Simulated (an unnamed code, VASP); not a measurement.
# FeO in VASP and in the unnamed code

```xyz
2
Lattice="1.5177 0.8762 2.5158 -1.5177 0.8762 2.5158 0.0000 -1.7525 2.5158" Properties=species:S:1:pos:R:3 pbc="T T T"
Fe    0.0000    0.0000    0.0000
O     0.0000    0.0000    3.7737
```

Alike in both runs: task single point; functional PBE; k mesh 11 × 11 × 11; occupations fermi-dirac, width 0.05 eV; no spin polarisation.

|  | VASP | unnamed code |
| --- | --- | --- |
| version | VASP 6.6.1 | unnamed code |
| potentials or method | VASP PAW PBE potentials, release 64 (Fe, O) | unnamed-code PAW |
| plane-wave cutoff (eV) | 520 | 420 |
| valence electrons in the cell | 14 | 22 |

The unnamed code gave:

```
gap on the k mesh at the Fermi level (eV)       : none
pressure (GPa)                                  : -25.9
largest component of the traceless stress (GPa) : 0.09
```

Task: Which values does VASP return?

Result: gap on the k mesh at the Fermi level (eV): none; pressure (GPa): -25.7; largest component of the traceless stress (GPa): 0.07.

A gap of «none» marks a metal or a gap that the smearing closes. With one functional, cell and mesh, what is left measures potentials, basis and numerics. The two sets of potentials don't hold the same shells in valence.

Caveats: the run has no spin polarisation; semilocal functionals often make such compounds metallic where correlation or magnetic order opens a gap, which also shifts bond lengths; so large a pressure means that the cell lies far from this level's equilibrium, or that cutoff or potentials fall short (VASP); the pressure holds a Pulay correction of +0.7 GPa for the finite cutoff (unnamed code). Spin polarisation is off, so any magnetic state and its effect on volume and gap are missing.

Run times:

|  | VASP | unnamed code |
| --- | --- | --- |
| wall time | not given | 1.2 s |
| run on | 1 core | 2 threads |
| processor | Intel Xeon 6975P-C (Granite Rapids) | Arm Neoverse V2 |
| launch command | `mpirun -np 1 vasp_std > vasp.out` | `dft run input.yaml --threads 2 --pin off --max-ram 5632MiB --backend cpu --events-out ev --progress --plain --runs-dir out` |

Each run was timed once on a shared host, so it is rough. A time includes anything else that the run computed. The unnamed code was a development build.
